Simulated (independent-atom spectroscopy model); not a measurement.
**Microprobe k-ratios of RbCdF₃**

Material: RbCdF₃, density 4.885 g/cm³ (from a DFT-relaxed cell). Simulated microprobe data: single-scattering Monte Carlo (8000 tracks, Dirac elastic cross sections, Joy-Luo stopping), k-ratios against notional pure-element standards, absorption on the way out, no fluorescence or Coster-Kronig feeding. H to Be give no line. Absorption of lines under 1 keV comes from tables that are poor there, so their k-ratios are uncertain by tens of per cent; lines near an edge of the matrix are ill-defined too.

Input settings:

```yaml
task: "epma"
elements: ["Rb", "Cd", "F"]
counts: [1, 1, 3]
density: 4.885   # g/cm^3
beam_energy: 10.0   # keV
take_off_angle: 40   # deg
```

Beam 10 keV at normal incidence, take-off angle 40°.

| line | mass share (%) | k-ratio | k / mass fraction | escaping fraction | mean depth (nm) |
| --- | --- | --- | --- | --- | --- |
| Rb Lα | 33.5 | 0.291 | 0.87 | 0.81 | 180 |
| Cd Lα | 44.1 | 0.388 | 0.88 | 0.92 | 160 |
| F Kα | 22.4 | 0.126 | 0.56 | 0.39 | 200 |

Run: 0.46 s of CPU time on 1 thread of Intel(R) Xeon(R) Processor @ 2.60GHz (shared host), peak memory 0.87 GiB. The time includes the standards where they had not yet been cached.
